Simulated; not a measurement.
Set up this calculation, as the native input.

```yaml
Task: single point
Functional: PBE
Potentials_or_basis: built-in PAW
Cutoff: "420 eV (not typed: the program's choice for these potentials)"
k_mesh: 8 × 8 × 8
Occupations: gaussian, width 0.018 eV
Spin: no spin polarisation
```

Crystal: TePt.

```
CELL_PARAMETERS angstrom
1.98157 1.14406 6.66103
-1.98157 1.14406 6.66103
0.00000 -2.28812 6.66103
ATOMIC_POSITIONS crystal
Pt 0.12967 0.12967 0.12967
Pt 0.87033 0.87033 0.87033
Te 0.40200 0.40200 0.40200
Te 0.59800 0.59800 0.59800
```

One way to write it, as run:

input.yaml

```yaml
crystal:
  lattice:
    - [1.9815661262, 1.1440577364, 6.6610334788]
    - [-1.9815661262, 1.1440577364, 6.6610334788]
    - [0.0, -2.2881154728, 6.6610334788]
  atoms:
    - { symbol: Pt, position: [0.1296666667, 0.1296666667, 0.1296666667] }
    - { symbol: Pt, position: [0.8703333333, 0.8703333333, 0.8703333333] }
    - { symbol: Te, position: [0.402, 0.402, 0.402] }
    - { symbol: Te, position: [0.598, 0.598, 0.598] }
hamiltonian:
  xc: pbe
  pseudopotentials: { kind: paw }
kpoints:
  mp_grid: { grid: [8, 8, 8] }
scf:
  occupations: { method: gaussian, width: 0.018 }
output:
  forces: true
  stress: true
  eigenvalues: true
  write_density: true
  write_potential: true
  elf: true
  volumetric_format: npy
```

Potentials or basis: built-in PAW.

Launch:

```bash
$ dft run input.yaml --threads 2 --pin off --max-ram 5632MiB --backend cpu --events-out ev --progress --plain --runs-dir out
```

It gave:

| Quantity | Value |
| --- | --- |
| Pressure | 5.0 GPa |
| Largest force | 0.349 eV/Å |
| Band gap on the k mesh | none (metal or under the smearing width) |

Wall time 6.7 s on 2 threads of Intel(R) Xeon(R) Platinum 8488C (Sapphire Rapids), with other jobs on the host, peak memory 0.55 GiB.
